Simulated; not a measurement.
## Band table of AlAgS₂

```xyz
4
Lattice="3.5000 0.0000 0.0000 -1.7500 3.0311 0.0000 0.0000 0.0000 6.8400" Properties=species:S:1:pos:R:3 pbc="T T T"
Al    0.0000    0.0000    0.0000
Ag    0.0000    2.0207    3.7278
S     0.0000    2.0207    1.2722
S     1.7500    1.0104    5.5678
```

Atom numbers follow the list: Al1, Ag2, S3, S4.

The cell comes from COD entry 7209296, which wasn't checked; take it as a given geometry.

These are results of an electronic-structure code, DFT, PBE, all-electron LAPW, scalar-relativistic, not measurements.

Sampling and basis: a Γ-centred 8×8×4 k mesh, Fermi–Dirac smearing of 0.03 eV, basis error target 1 meV/atom, no spin polarisation.

Path points, in fractions of the reciprocal vectors: Γ (0.000, 0.000, 0.000), M (0.500, 0.000, 0.000), K (0.333, 0.333, 0.000), A (0.000, 0.000, 0.500), L (0.500, 0.000, 0.500), H (0.333, 0.333, 0.500). Levels in eV from the valence-band top; bands 17 to 33, counted from the lowest band of the run. The gap is 1.80 eV, indirect from the line Γ–M (0.5, 0, 0) to Γ.

```
# k(1/Å) point b17 b18 b19 b20 b21 b22 b23 b24 b25 b26 b27 b28 b29 b30 b31 b32 b33
0.000 Γ -14.15 -12.16 -5.87 -3.82 -3.24 -3.24 -2.88 -2.88 -0.89 -0.89 -0.75 -0.09 -0.09 1.80 4.80 5.45 6.40
0.130 - -14.10 -12.14 -5.83 -3.81 -3.28 -3.24 -2.90 -2.88 -1.35 -1.00 -0.58 -0.30 -0.05 1.99 4.99 5.47 6.48
0.259 - -13.97 -12.06 -5.72 -3.76 -3.40 -3.23 -2.97 -2.87 -2.10 -1.25 -0.87 -0.37 0.00 2.34 5.06 5.72 6.78
0.389 - -13.76 -11.95 -5.56 -3.79 -3.60 -3.24 -3.12 -2.83 -2.75 -1.54 -1.42 -0.29 0.00 2.63 4.64 6.30 6.86
0.518 - -13.49 -11.83 -5.41 -4.27 -3.72 -3.39 -3.28 -2.87 -2.75 -1.91 -1.81 -0.26 -0.04 2.79 4.22 6.33 6.47
0.648 - -13.16 -11.71 -5.43 -4.83 -3.90 -3.50 -3.35 -2.71 -2.65 -2.25 -2.03 -0.32 -0.11 2.72 4.01 5.83 6.35
0.777 - -12.82 -11.64 -5.80 -5.07 -4.02 -3.56 -3.41 -2.55 -2.50 -2.37 -2.19 -0.51 -0.17 2.44 4.03 5.42 6.45
0.907 - -12.53 -11.64 -6.14 -5.23 -4.05 -3.59 -3.45 -2.60 -2.49 -2.29 -2.01 -0.80 -0.22 2.18 4.11 5.19 6.78
1.036 M -12.41 -11.66 -6.27 -5.29 -4.04 -3.61 -3.47 -2.63 -2.47 -2.32 -1.78 -1.00 -0.23 2.08 4.13 5.13 6.91
1.111 - -12.40 -11.65 -6.26 -5.28 -4.04 -3.60 -3.49 -2.73 -2.46 -2.35 -1.74 -0.99 -0.31 2.17 4.20 5.17 6.82
1.186 - -12.37 -11.64 -6.23 -5.24 -4.03 -3.62 -3.53 -2.95 -2.48 -2.38 -1.64 -0.95 -0.50 2.41 4.38 5.31 6.62
1.261 - -12.33 -11.63 -6.19 -5.18 -4.02 -3.73 -3.56 -3.18 -2.55 -2.37 -1.55 -0.95 -0.71 2.70 4.59 5.55 6.42
1.336 - -12.28 -11.61 -6.14 -5.10 -4.03 -3.93 -3.62 -3.28 -2.63 -2.34 -1.50 -1.07 -0.78 2.94 4.81 5.88 6.32
1.410 - -12.22 -11.60 -6.09 -5.00 -4.24 -4.00 -3.72 -3.26 -2.71 -2.32 -1.55 -1.15 -0.76 3.05 5.02 6.20 6.40
1.485 - -12.17 -11.59 -6.05 -4.89 -4.46 -4.07 -3.78 -3.21 -2.78 -2.30 -1.68 -1.10 -0.76 3.04 5.16 6.42 6.72
1.560 - -12.12 -11.59 -6.03 -4.80 -4.60 -4.17 -3.80 -3.17 -2.84 -2.29 -1.79 -1.02 -0.79 3.00 5.24 6.58 7.02
1.635 K -12.10 -11.59 -6.03 -4.76 -4.64 -4.22 -3.80 -3.15 -2.85 -2.28 -1.82 -0.94 -0.86 2.98 5.26 6.65 7.15
1.784 - -12.20 -11.58 -5.99 -4.84 -4.55 -4.04 -3.80 -3.18 -2.83 -2.26 -1.72 -1.24 -0.62 3.09 5.20 6.32 6.87
1.934 - -12.50 -11.57 -5.78 -4.90 -4.33 -3.81 -3.73 -3.18 -2.86 -2.15 -1.64 -1.48 -0.33 3.31 5.15 5.69 6.56
2.084 - -12.89 -11.62 -5.47 -4.78 -4.04 -3.77 -3.49 -3.14 -2.92 -2.23 -1.68 -1.15 -0.12 3.38 5.11 5.44 6.51
2.233 - -13.29 -11.74 -5.34 -4.40 -3.71 -3.56 -3.38 -3.05 -2.87 -2.49 -1.35 -0.76 -0.07 3.18 4.90 5.85 6.79
2.383 - -13.64 -11.89 -5.48 -3.88 -3.61 -3.33 -3.13 -2.93 -2.70 -2.40 -0.98 -0.40 -0.17 2.85 4.93 6.05 6.93
2.532 - -13.92 -12.03 -5.67 -3.75 -3.44 -3.25 -2.98 -2.87 -2.22 -1.70 -0.67 -0.35 -0.14 2.46 5.15 5.69 6.93
2.682 - -14.09 -12.13 -5.82 -3.80 -3.29 -3.24 -2.91 -2.88 -1.44 -1.08 -0.53 -0.34 -0.06 2.04 5.04 5.47 6.52
2.832 Γ -14.15 -12.16 -5.87 -3.82 -3.24 -3.24 -2.88 -2.88 -0.89 -0.89 -0.75 -0.09 -0.09 1.80 4.80 5.45 6.40
2.889 - -14.14 -12.17 -5.85 -3.82 -3.24 -3.24 -2.88 -2.88 -0.89 -0.89 -0.84 -0.09 -0.09 1.89 4.79 5.44 6.39
2.946 - -14.14 -12.19 -5.79 -3.80 -3.25 -3.25 -2.88 -2.88 -1.07 -0.87 -0.87 -0.10 -0.10 2.12 4.76 5.41 6.35
3.004 - -14.12 -12.22 -5.71 -3.76 -3.25 -3.25 -2.88 -2.88 -1.38 -0.84 -0.84 -0.13 -0.13 2.44 4.72 5.37 6.30
3.061 - -14.11 -12.25 -5.60 -3.70 -3.25 -3.25 -2.89 -2.89 -1.73 -0.80 -0.80 -0.15 -0.15 2.80 4.66 5.29 6.25
3.119 - -14.10 -12.28 -5.48 -3.62 -3.25 -3.25 -2.89 -2.89 -2.08 -0.76 -0.76 -0.18 -0.18 3.16 4.60 5.19 6.19
3.176 - -14.08 -12.31 -5.38 -3.50 -3.26 -3.26 -2.89 -2.89 -2.42 -0.73 -0.73 -0.21 -0.21 3.50 4.52 5.07 6.14
3.234 - -14.08 -12.33 -5.31 -3.34 -3.26 -3.26 -2.89 -2.89 -2.71 -0.70 -0.70 -0.23 -0.23 3.79 4.42 4.98 6.11
3.291 A -14.07 -12.33 -5.29 -3.26 -3.26 -3.24 -2.89 -2.89 -2.86 -0.69 -0.69 -0.24 -0.24 3.94 4.35 4.94 6.10
3.421 - -14.03 -12.31 -5.27 -3.34 -3.25 -3.19 -2.93 -2.90 -2.82 -0.94 -0.78 -0.43 -0.23 4.00 4.51 5.13 6.02
3.550 - -13.90 -12.22 -5.24 -3.52 -3.26 -3.19 -2.97 -2.88 -2.73 -1.43 -0.98 -0.89 -0.24 3.93 4.73 5.46 6.28
3.680 - -13.70 -12.10 -5.22 -3.88 -3.31 -3.27 -3.03 -2.83 -2.59 -1.82 -1.38 -1.20 -0.32 3.74 4.33 6.07 6.92
3.809 - -13.43 -11.95 -5.29 -4.39 -3.39 -3.37 -3.15 -2.74 -2.53 -1.99 -1.59 -1.40 -0.45 3.44 3.84 6.27 7.25
3.939 - -13.11 -11.80 -5.61 -4.76 -3.50 -3.48 -3.36 -2.65 -2.62 -1.87 -1.56 -1.45 -0.60 3.05 3.50 6.09 6.58
4.068 - -12.78 -11.70 -6.06 -4.97 -3.69 -3.57 -3.47 -2.74 -2.51 -1.70 -1.67 -1.15 -0.72 2.65 3.34 5.55 5.98
4.198 - -12.50 -11.67 -6.41 -5.12 -3.83 -3.63 -3.52 -2.78 -2.42 -1.74 -1.55 -0.88 -0.81 2.35 3.35 4.82 5.79
4.327 L -12.38 -11.68 -6.54 -5.19 -3.87 -3.65 -3.54 -2.80 -2.39 -1.77 -1.50 -0.85 -0.77 2.25 3.41 4.49 5.73
4.402 - -12.37 -11.67 -6.52 -5.18 -3.86 -3.74 -3.48 -2.79 -2.40 -1.88 -1.47 -0.92 -0.72 2.32 3.45 4.54 5.82
4.477 - -12.35 -11.66 -6.49 -5.16 -3.94 -3.82 -3.41 -2.77 -2.44 -2.09 -1.46 -1.07 -0.61 2.52 3.58 4.68 6.09
4.552 - -12.31 -11.64 -6.43 -5.13 -4.15 -3.80 -3.36 -2.75 -2.49 -2.29 -1.58 -1.18 -0.50 2.78 3.78 4.90 6.43
4.627 - -12.26 -11.62 -6.36 -5.11 -4.38 -3.76 -3.32 -2.77 -2.54 -2.43 -1.84 -1.16 -0.40 3.03 4.04 5.16 6.42
4.701 - -12.21 -11.60 -6.28 -5.13 -4.55 -3.72 -3.29 -2.84 -2.57 -2.51 -2.12 -1.12 -0.32 3.26 4.32 5.27 6.45
4.776 - -12.16 -11.58 -6.19 -5.24 -4.62 -3.69 -3.29 -2.90 -2.59 -2.55 -2.34 -1.06 -0.26 3.48 4.57 5.16 6.24
4.851 - -12.12 -11.57 -6.14 -5.34 -4.62 -3.67 -3.32 -2.92 -2.64 -2.55 -2.48 -1.02 -0.22 3.66 4.69 5.09 5.83
4.926 H -12.10 -11.57 -6.12 -5.39 -4.62 -3.67 -3.34 -2.92 -2.66 -2.54 -2.53 -1.01 -0.21 3.75 4.65 5.17 5.63
5.075 - -12.19 -11.57 -6.11 -5.27 -4.63 -3.65 -3.27 -2.92 -2.61 -2.50 -2.42 -1.08 -0.28 3.47 4.92 5.04 6.12
5.225 - -12.46 -11.60 -5.96 -5.04 -4.60 -3.57 -3.18 -2.91 -2.55 -2.29 -2.15 -1.27 -0.55 3.21 4.82 5.72 6.70
5.375 - -12.84 -11.69 -5.65 -4.70 -4.47 -3.47 -3.12 -2.89 -2.52 -1.92 -1.81 -1.47 -0.96 3.23 4.71 6.37 6.94
5.524 - -13.23 -11.85 -5.35 -4.34 -4.08 -3.38 -3.07 -2.86 -2.48 -1.93 -1.50 -1.41 -1.09 3.42 4.65 6.21 7.37
5.674 - -13.58 -12.03 -5.22 -3.93 -3.60 -3.29 -3.02 -2.83 -2.47 -2.02 -1.53 -1.04 -0.71 3.68 4.74 5.82 7.07
5.823 - -13.85 -12.19 -5.23 -3.56 -3.34 -3.20 -2.99 -2.87 -2.68 -1.55 -1.30 -0.71 -0.41 3.90 4.93 5.37 6.36
5.973 - -14.02 -12.30 -5.27 -3.36 -3.26 -3.19 -2.93 -2.89 -2.81 -0.99 -0.85 -0.44 -0.25 4.00 4.57 5.18 6.00
6.123 A -14.07 -12.33 -5.29 -3.26 -3.26 -3.24 -2.89 -2.89 -2.86 -0.69 -0.69 -0.24 -0.24 3.94 4.35 4.94 6.10
```

Timing: the run behind this (4 atoms in its input) needed 69 s of wall time on one thread (processor not recorded). The program was a development build.
